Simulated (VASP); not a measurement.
# NiO2 (C2/m) in VASP: a series of runs

The runs below take NiO2 through single point, with PBE.

Everything below comes from runs of VASP 6.6.1. Logs are shortened: lines on timing, memory, paths and dates and some standing lists are left out, and cuts for length are marked.

### 1 The crystal as given

Symmetry: C2/m, No. 12, monoclinic system. Conventional cell: a = 4.875 Å, b = 2.814 Å, c = 4.802 Å, α = 90.00°, β = 109.55°, γ = 90.00°. Around Ni (site symmetry 2/m) lie 6 O at 1.92 to 1.95 Å. Around O (site symmetry m) lie 3 Ni at 1.92 to 1.95 Å.

### 2 Single point, PBE

Contents of INCAR:

```
PREC = Accurate
ENCUT = 520
EDIFF = 1E-7
ISMEAR = 0
SIGMA = 0.02
LREAL = False
LASPH = True
NELM = 100
ALGO = Fast
ISIF = 2
LWAVE = False
LCHARG = False
GGA = PE
NBANDS = 18
```

Contents of KPOINTS:

```
regular mesh
0
Gamma
  12 12 6
```

Contents of POSCAR:

```
NiO2
1.0
    2.4377000000     -1.4070500000      0.0000000000
    2.4377000000      1.4070500000      0.0000000000
   -1.6073200000      0.0000000000      4.5253100000
Ni O
1 2
Direct
    0.0000000000      0.0000000000      0.0000000000
    0.7380000000      0.7380000000      0.2310000000
    0.2620000000      0.2620000000      0.7690000000
```

Potentials or basis: VASP PAW PBE potentials, release 64 (Ni, O).

Launch:

```bash
$ cat potpaw_PBE.64/Ni/POTCAR potpaw_PBE.64/O/POTCAR > POTCAR
$ mpirun -np 1 vasp_std > vasp.out
```

OUTCAR:

```text
PREC = Accurate
   ENCUT = 520
   EDIFF = 1E-7
   ISMEAR = 0
   LREAL = False
   LASPH = True
   NELM = 100
   ISIF = 2
   GGA = PE

 ion  position               nearest neighbor table
   1  0.000  0.000  0.000-   2 1.92   2 1.92   3 1.92   3 1.92   2 1.95   3 1.95
   2  0.738  0.738  0.231-   1 1.92   1 1.92   1 1.95
   3  0.262  0.262  0.769-   1 1.92   1 1.92   1 1.95

  LATTYP: Found a base centered monoclinic cell.
 ALAT       =     4.8754000000
 B/A-ratio  =     0.5772039217
 C/A-ratio  =     0.9850025761
 COS(beta)  =    -0.3346992424

  Lattice vectors:

 A1 = (   2.4377000000,  -1.4070500000,   0.0000000000)
 A2 = (   2.4377000000,   1.4070500000,   0.0000000000)
 A3 = (  -1.6073200000,   0.0000000000,   4.5253100000)

Analysis of symmetry for initial positions (statically):
=====================================================================
 Subroutine PRICEL returns:
 Original cell was already a primitive cell.

 Routine SETGRP: Setting up the symmetry group for a
 base centered monoclinic supercell.

 Subroutine GETGRP returns: Found  4 space group operations
 (whereof  4 operations were pure point group operations)
 out of a pool of  4 trial point group operations.

The static configuration has the point symmetry C_2h.

Analysis of symmetry for dynamics (positions and initial velocities):
=====================================================================
 Subroutine PRICEL returns:
 Original cell was already a primitive cell.

 Routine SETGRP: Setting up the symmetry group for a
 base centered monoclinic supercell.

 Subroutine GETGRP returns: Found  4 space group operations
 (whereof  4 operations were pure point group operations)
 out of a pool of  4 trial point group operations.

The dynamic configuration has the point symmetry C_2h.

 Subroutine INISYM returns: Found  4 space group operations
 (whereof  4 operations are pure point group operations),
 and found     1 'primitive' translations

----------------------------------------------------------------------------------------

                                     Primitive cell

  volume of cell :      31.0433

  direct lattice vectors                    reciprocal lattice vectors
     2.437700000 -1.407050000  0.000000000     0.205111375 -0.355353399  0.072852383
     2.437700000  1.407050000  0.000000000     0.205111375  0.355353399  0.072852383
    -1.607320000  0.000000000  4.525310000     0.000000000  0.000000000  0.220979336

  length of vectors
     2.814635144  2.814635144  4.802281560     0.416718351  0.416718351  0.220979336

  position of ions in fractional coordinates (direct lattice)
     0.000000000  0.000000000  0.000000000
     0.738000000  0.738000000  0.231000000
     0.262000000  0.262000000  0.769000000

  ion indices of the primitive-cell ions
   primitive index   ion index
                 1           1
                 2           2
                 3           3

----------------------------------------------------------------------------------------

 KPOINTS: regular mesh

Automatic generation of k-mesh.
 Grid dimensions read from file:
 generate k-points for:   12   12    6

 Generating k-lattice:

  Cartesian coordinates                     Fractional coordinates (reciprocal lattice)
     0.017092615 -0.029612783  0.006071032     0.083333333 -0.000000000  0.000000000
     0.017092615  0.029612783  0.006071032    -0.000000000  0.083333333  0.000000000
     0.000000000  0.000000000  0.036829889     0.000000000  0.000000000  0.166666667

  Length of vectors
     0.034726529  0.034726529  0.036829889

  Shift w.r.t. Gamma in fractional coordinates (k-lattice)
     0.000000000  0.000000000  0.000000000

 Subroutine IBZKPT returns following result:
 ===========================================

 Found    242 irreducible k-points:

 Following reciprocal coordinates:
            Coordinates               Weight
  0.000000  0.000000  0.000000      1.000000
  0.083333 -0.000000 -0.000000      4.000000
  0.166667 -0.000000 -0.000000      4.000000
  0.250000 -0.000000  0.000000      4.000000
  0.333333 -0.000000 -0.000000      4.000000
  0.416667 -0.000000  0.000000      4.000000
[... 16 lines left out ...]
  0.500000  0.166667  0.000000      4.000000
 -0.416667  0.166667 -0.000000      4.000000
 [... further k-points ...]
   k-points           NKPTS =    242   k-points in BZ     NKDIM =    242   number of bands    NBANDS=     18
   number of dos      NEDOS =    301   number of ions     NIONS =      3
   total plane-waves  NPLWV =  20736
   dimension x,y,z NGX =    24 NGY =   24 NGZ =   36
   dimension x,y,z NGXF=    48 NGYF=   48 NGZF=   72
   ions per type =               1   2
   NGX,Y,Z   is equivalent  to a cutoff of  14.18, 14.18, 12.46 a.u.
   NGXF,Y,Z  is equivalent  to a cutoff of  28.35, 28.35, 24.93 a.u.
 SYSTEM =  unknown system
   PREC   = accura    normal or accurate (medium, high low for compatibility)
   ISTART =      0    job   : 0-new  1-cont  2-samecut
   ICHARG =      2    charge: 1-file 2-atom 10-const
   ISPIN  =      1    spin polarized calculation?
   LNONCOLLINEAR =      F non collinear calculations
   LSORBIT =      F    spin-orbit coupling
   LASPH  =      T    aspherical Exc in radial PAW
   ENCUT  =  520.0 eV  38.22 Ry    6.18 a.u.   5.23  5.23  8.93*2*pi/ulx,y,z
   NELM   =    100;   NELMIN=  2; NELMDL= -5     # of ELM steps
   EDIFF  = 0.1E-06   stopping-criterion for ELM
   LREAL  =      F    real-space projection
   EDIFFG = 0.1E-05   stopping-criterion for IOM
   NSW    =      0    number of steps for IOM
   IBRION =     -1    ionic relax: 0-MD 1-quasi-New 2-CG
   NFREE  =      0    steps in history (QN), initial steepest desc. (CG)
   ISIF   =      2    stress and relaxation
   ISYM   =      2    0-nonsym 1-usesym 2-fastsym
   POTIM  = 0.5000    time-step for ionic-motion
   TEBEG  =    0.0;   TEEND  =   0.0 temperature during run
   PSTRESS=    0.0 pullay stress
   NELECT =      22.0000    total number of electrons
   NUPDOWN=      -1.0000    fix difference up-down
   EMIN   =  10.00;   EMAX   =-10.00  energy-range for DOS
   EFERMI =   0.00;   METHOD = LEGACY
   ISMEAR =     0;   SIGMA  =   0.02  broadening in eV -4-tet -1-fermi 0-gaus
   EFERMI_NEDOS =   21; number of points for ismear=-14 and -15
   IALGO  =     68    algorithm
   IMIX   =      4    mixing-type and parameters
     AMIX     =   0.40;   BMIX     =  1.00
     AMIX_MAG =   1.60;   BMIX_MAG =  1.00
  volume/ion in A,a.u.               =      10.35        69.83
  Fermi-wavevector in a.u.,A,eV,Ry     =   1.459575  2.758196 28.985288  2.130359
  Thomas-Fermi vector in A             =   2.576126
   LORBIT       =      0    0 simple, 1 ext, 2 COOP (PROOUT), +10 PAW based schemes
   GGA     = PE    functional components
   LHFCALC =     F    Hartree Fock is set to
   AEXX    =    0.0000 exact exchange contribution
   IVDW    =     0    specifies the selected vdW correction
   LEPSILON=     F    determine dielectric tensor
   LRPA    =     F    only Hartree local field effects (RPA)
 non-spin polarized calculation
 RMM-DIIS sequential band-by-band and
 Gauss-broadening in eV      SIGMA  =   0.02
  energy-cutoff  :      520.00
  volume of cell :       31.04
 maximum number of plane-waves:       848
 NGX is ok and might be reduce to    24
   NGX = 11   NGY = 11   NGZ = 17

 number of electron      21.9999993 magnetization

 Free energy of the ion-electron system (eV)
  ---------------------------------------------------
  ext. energy  EPLUGINS =         0.00000000
  ---------------------------------------------------
  free energy    TOTEN  =       -17.26742972 eV

  energy without entropy =      -17.26742972  energy(sigma->0) =      -17.26742972

 E-fermi :   2.8533     XC(G=0): -11.0236

 val. band max:        2.7101847266   @ k =   0.1667   0.1667   0.5000
 cond. band min:       3.4341687900   @ k =   0.2500   0.2500   0.5000
 fundamental gap:      0.7239840634
 Fermi energy:         2.8533480233

 k-point     1 :       0.0000    0.0000    0.0000
  band No.  band energies     occupation
      1     -16.2109      2.00000
      2     -14.2550      2.00000
      3      -2.8912      2.00000
      4      -1.9326      2.00000
      5      -1.8535      2.00000
      6       0.7683      2.00000
[... 10 lines left out ...]
     17      22.2787      0.00000
     18      22.4502      0.00000

 k-point     2 :       0.0833   -0.0000   -0.0000
  band No.  band energies     occupation
      1     -16.1265      2.00000
      2     -14.2518      2.00000
      3      -2.7781      2.00000
      4      -1.9593      2.00000
      5      -1.8186      2.00000
      6       0.5649      2.00000
[... 10 lines left out ...]
     17      21.6027      0.00000
     18      22.4630      0.00000

 k-point     3 :       0.1667   -0.0000   -0.0000
  band No.  band energies     occupation
      1     -15.8861      2.00000
      2     -14.2447      2.00000
      3      -2.4763      2.00000
      4      -2.0147      2.00000
      5      -1.7008      2.00000
      6      -0.1185      2.00000
[... 10 lines left out ...]
     17      20.1271      0.00000
     18      22.6105      0.00000

 k-point     4 :       0.2500   -0.0000    0.0000
  band No.  band energies     occupation
      1     -15.5302      2.00000
      2     -14.2426      2.00000
      3      -2.2719      2.00000
      4      -1.8043      2.00000
      5      -1.5607      2.00000
      6      -1.0302      2.00000
[... 375 lines left out ...]
      4      -2.1219      2.00000
      5      -1.1751      2.00000
      6      -1.0510      2.00000
[... 10 lines left out ...]
     17      18.7584      0.00000
     18      19.3301      0.00000

 k-point    23 :       0.5000    0.1667    0.0000
  band No.  band energies     occupation
      1     -14.6398      2.00000
      2     -14.3279      2.00000
      3      -2.5997      2.00000
      4      -2.0985      2.00000
      5      -1.2909      2.00000
      6      -0.6449      2.00000
[... 10 lines left out ...]
     17      18.7938      0.00000
     18      19.2930      0.00000

 k-point    24 :      -0.4167    0.1667   -0.0000
  band No.  band energies     occupation
      1     -14.4539      2.00000
      2     -14.4110      2.00000
      3      -2.7585      2.00000
      4      -2.0440      2.00000
      5      -1.1614      2.00000
      6      -0.5973      2.00000
[... 10 lines left out ...]
     17      18.6850      0.00000
     18      19.4783      0.00000

 [... further k-points ...]

------------------------ aborting loop because EDIFF is reached ----------------------------------------

  FORCE on cell =-STRESS in cart. coord.  units (eV):
  Direction    XX          YY          ZZ          XY          YZ          ZX
  --------------------------------------------------------------------------------------
  -------------------------------------------------------------------------------------
  Total       -1.4951582     -1.2200221     -2.7950441      0.0000000      0.0000000      0.4438665
  in kB      -77.1666413    -62.9665883   -144.2550838      0.0000000      0.0000000     22.9084023
  external PRESSURE =     -94.7961045 kB  Pullay stress =       0.0000000 kB

 VOLUME and BASIS-vectors are now :
 -----------------------------------------------------------------------------
  energy-cutoff  :      520.00
  volume of cell :       31.04
      direct lattice vectors                 reciprocal lattice vectors
     2.437700000 -1.407050000  0.000000000     0.205111375 -0.355353399  0.072852383
     2.437700000  1.407050000  0.000000000     0.205111375  0.355353399  0.072852383
    -1.607320000  0.000000000  4.525310000     0.000000000  0.000000000  0.220979336

 POSITION                                       TOTAL-FORCE (eV/Angst)
 -----------------------------------------------------------------------------------
      0.00000      0.00000      0.00000         0.000000      0.000000      0.000000
      3.22675      0.00000      1.04535         0.217950      0.000000     -1.671501
      0.04133      0.00000      3.47996        -0.217950      0.000000      1.671501
 -----------------------------------------------------------------------------------
    total drift:                                0.000000      0.000000     -0.000000

  FREE ENERGIE OF THE ION-ELECTRON SYSTEM (eV)
  ---------------------------------------------------
  free  energy   TOTEN  =       -17.2674297155 eV

  energy  without entropy=      -17.2674297155  energy(sigma->0) =      -17.26742972
```

Wall time 88 s (1 thread of Intel Xeon Platinum 8488C (Sapphire Rapids), shared host); peak memory 0.24 GiB.

Results:

```yaml
Free_energy: -17.2674 eV
Pressure: -9.5 GPa
Largest_force: 1.686 eV/Å
Band_gap_on_the_k_mesh: 0.72 eV, indirect (least direct gap 0.83 eV)
```

Forces in eV/Å, atoms in the order of the input:
```
Ni   0.000  0.000  0.000
O    0.218  0.000 -1.672
O   -0.218  0.000  1.672
```

Levels at points of the mesh, in eV from the valence-band top:
```csv
k point,band 7,band 8,band 9,band 10,band 11,band 12,band 13,band 14,band 15,band 16
"(0.00, 0.00, 0.00)",-1.90,-0.76,-0.69,-0.63,-0.36,1.85,1.96,7.42,11.05,15.59
"(0.50, 0.00, 0.00)",-2.06,-1.96,-1.59,-1.49,-0.87,1.32,1.73,12.36,12.87,15.21
"(0.50, 0.50, 0.00)",-2.19,-1.66,-1.56,-1.49,-0.94,1.69,1.98,11.37,12.05,15.23
"(0.00, 0.00, 0.50)",-1.94,-1.90,-0.87,-0.77,-0.31,1.90,2.04,9.13,10.32,15.79
"(0.50, 0.00, 0.50)",-2.18,-1.71,-1.60,-1.49,-0.97,1.72,1.88,11.43,12.03,15.31
"(0.50, 0.50, 0.50)",-2.01,-1.84,-1.55,-1.49,-0.84,1.26,1.82,12.37,12.82,14.93
```

Caveat: forces of over 1 eV/Å show positions far from the minimum, so gaps and moduli don't describe the material at rest. A k mesh can miss the band edges.

### 3 Single point, PBE

Contents of INCAR:

```
SYSTEM = NiO2
PREC     = Accurate       ! precision mode
ENCUT    = 520            ! plane-wave cutoff, eV
EDIFF    = 1E-7           ! SCF threshold, eV
ISMEAR   = -1             ! smearing method
SIGMA    = 0.16           ! smearing width, eV
LREAL    = .False.        ! projectors in reciprocal space
LASPH    = .True.         ! aspherical terms in the spheres
NELM     = 100            ! most SCF steps
ALGO     = Fast           ! electronic algorithm
ISIF     = 2              ! what is computed and relaxed
LWAVE    = .False.        ! write WAVECAR
LCHARG   = .True.         ! write CHGCAR
GGA      = PE             ! functional
LELF     = .True.         ! ELF
LVHAR    = .True.       
NBANDS   = 18             ! bands
```

Contents of KPOINTS:

```
Automatic mesh
0
Gamma
  12 12 6
  0 0 0
```

POSCAR is that of step 2.

Potentials or basis: VASP PAW PBE potentials, release 64 (Ni, O).

Launch:

```bash
$ cat potpaw_PBE.64/Ni/POTCAR potpaw_PBE.64/O/POTCAR > POTCAR
$ mpirun -np 1 vasp_std > vasp.out
```

Wall time 2 min (1 thread of Intel Xeon Platinum 8488C (Sapphire Rapids), shared host); peak memory 0.24 GiB.

The run converged. Its results:

```yaml
Free_energy: -17.2735 eV
Pressure: -9.2 GPa
Largest_force: 1.669 eV/Å
Band_gap_on_the_k_mesh: 0.73 eV, indirect (least direct gap 0.83 eV)
```

Forces on the atoms (eV/Å):
```
Ni   0.000  0.000  0.000
O    0.212  0.000 -1.655
O   -0.212  0.000  1.655
```

Stress tensor (GPa, compression positive):
```
 -7.36   0.00   2.23
  0.00  -6.05   0.00
  2.23   0.00 -14.28
```

Levels at points of the mesh, in eV from the valence-band top:
| k point | band 8 | band 9 | band 10 | band 11 | band 12 | band 13 | band 14 | band 15 |
| --- | --- | --- | --- | --- | --- | --- | --- | --- |
| (0.00, 0.00, 0.00) | -0.76 | -0.69 | -0.63 | -0.36 | 1.85 | 1.97 | 7.42 | 11.05 |
| (0.50, 0.00, 0.00) | -1.96 | -1.59 | -1.49 | -0.87 | 1.33 | 1.73 | 12.36 | 12.87 |
| (0.50, 0.50, 0.00) | -1.66 | -1.56 | -1.48 | -0.94 | 1.69 | 1.98 | 11.37 | 12.05 |
| (0.00, 0.00, 0.50) | -1.90 | -0.86 | -0.77 | -0.31 | 1.90 | 2.04 | 9.13 | 10.31 |
| (0.50, 0.00, 0.50) | -1.71 | -1.60 | -1.49 | -0.97 | 1.72 | 1.88 | 11.43 | 12.03 |
| (0.50, 0.50, 0.50) | -1.84 | -1.55 | -1.48 | -0.83 | 1.26 | 1.82 | 12.37 | 12.82 |

Caveat: forces of over 1 eV/Å show positions far from the minimum, so gaps and moduli don't describe the material at rest. A k mesh can miss the band edges.
